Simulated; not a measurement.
# Sc₂Al: a faulty run and its cure

The input below was meant for crystalline Sc₂Al, with r2SCAN, plane waves and PAW.

```yaml
crystal:
  lattice:
    - [4.8926114005, 0.0, 0.0]
    - [-2.4463057002, 4.2371257637, 0.0]
    - [0.0, 0.0, 6.16142057]
  atoms:
    - { symbol: Sc, position: [0.0, 0.0, 0.0] }
    - { symbol: Sc, position: [0.0, 0.0, 0.5] }
    - { symbol: Sc, position: [0.3333333333, 0.6666666667, 0.75] }
    - { symbol: Sc, position: [0.6666666667, 0.3333333333, 0.25] }
    - { symbol: Al, position: [0.3333333333, 0.6666666667, 0.25] }
    - { symbol: Al, position: [0.6666666667, 0.3333333333, 0.75] }
basis:
  ecutwfc: 500
kpoints:
  mp_grid: { grid: [12, 12, 6] }
hamiltonian:
  xc: r2scan
scf:
  occupations: { method: gaussian, width: 0.1 }
output:
  forces: true
  stress: true
  eigenvalues: true
magnetization:
  spin_orbit: true
```

Command:

```bash
dft run input.yaml --threads 1 --pin off --max-ram 2560MiB --backend cpu --events-out ev --progress --plain --runs-dir out
```

From the log:

```text
Error: inconsistent input (magnetization.spin_orbit, magnetization.noncollinear): true requires noncollinear: true — spin–orbit coupling acts on 2-spinor wavefunctions; set both flags
```

Task: What is the cause?
A. Spin-orbit coupling without non-collinear spin
B. A cutoff meant in rydberg typed as eV
C. One k-point for a metal
D. Fixed occupations on a metal
E. No spin polarisation on a magnet

Result: A. The coupling acts on two-component spinors. The cure is the spin-orbit key removed, as no coupling was intended (to keep it, non-collinear spin must be switched on).

Fix:

```diff
-magnetization:
-  spin_orbit: true
```

Result of the mended run: a pressure of -0.13 GPa, no gap.

The mended run took 100 s on 1 thread of Intel(R) Xeon(R) Processor @ 2.50GHz (Skylake/Cascade Lake), with other jobs on the host, peak memory 0.79 GiB.